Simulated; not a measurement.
An input (plane waves, PAW) for BaSn2 that has something wrong with it:

```yaml
crystal:
  lattice:
    - [4.682285273864, 2.886759804117e-11, 0.0]
    - [-2.341142636957, 4.054977994917, 0.0]
    - [0.0, 0.0, 5.4211453944]
  atoms:
    - { symbol: Ba, position: [0.0, 0.0, 0.5] }
    - { symbol: Sn, position: [0.6666666666667, 0.3333333333333, 0.8956991687] }
    - { symbol: Sn, position: [0.3333333333333, 0.6666666666667, 0.1043008313] }
basis:
  ecutwfc: 420
  ecutrho_ratio: 4
kpoints:
  mp_grid: { grid: [8, 8, 6], kspacing: 0.3 }
hamiltonian:
  xc: pbesol
scf:
  occupations: { method: gaussian, width: 0.05 }
  max_iter: 100
output:
  forces: true
  stress: true
```

Launched as:
```sh
dft run input.yaml --threads 4 --pin off --max-ram 4096MiB --backend cpu --events-out ev --progress --plain --runs-dir out
```

What is wrong with it?

Both a mesh and a spacing. Against the sound input: kpoints.mp_grid.kspacing: 0.3 (the cap on iterations is only a precaution).

What the program printed:

```
Error: invalid value for `kpoints.mp_grid.kspacing`: mutually exclusive with `grid` — set one or the other
```

The input was refused before any iteration.  The run before the change (PBEsol, 420 eV, 8×8×6 mesh) gave:

```tsv
run	P (GPa)	gap on the mesh (eV)	cell moment (μB)	largest force component (eV/Å)
sound	0.0	metal	–	0.000
```

The chain of runs began from a measured cell (COD), expanded in volume.
